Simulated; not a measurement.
A run of the program:

File input.yaml:

```yaml
crystal:
  lattice:
    - [2.842, 0.0, 0.0]
    - [0.0, 2.842, 0.0]
    - [0.0, 0.0, 3.809]
  atoms:
    - { symbol: Rh, position: [0.5, 0.5, 0.5] }
    - { symbol: Nb, position: [0.0, 0.0, 0.0] }
hamiltonian:
  xc: rpbe
  pseudopotentials: { kind: paw }
kpoints:
  mp_grid: { grid: [9, 9, 7] }
scf:
  occupations: { method: fermi_dirac, width: 0.05 }
output:
  forces: true
  stress: true
  eigenvalues: true
relax:
  f_tol: 0.01
  max_steps: 40
  cell: { stress_tol: 0.05 }
```

Potentials or basis: built-in PAW.

Launch:

```bash
$ dft run input.yaml --threads 2 --pin off --max-ram 5632MiB --backend cpu --events-out ev --progress --plain --runs-dir out
```

Hardware: 2 threads of Arm Neoverse V2 (shared host).

Problem. Estimate the wall time of this run.

Solution. Run time: 5.4 s on 2 threads of Arm Neoverse V2, on a shared host, peak memory 0.33 GiB. Counts: scf iterations 34, plane waves 633, k points 60, bands 19, ion steps 5.
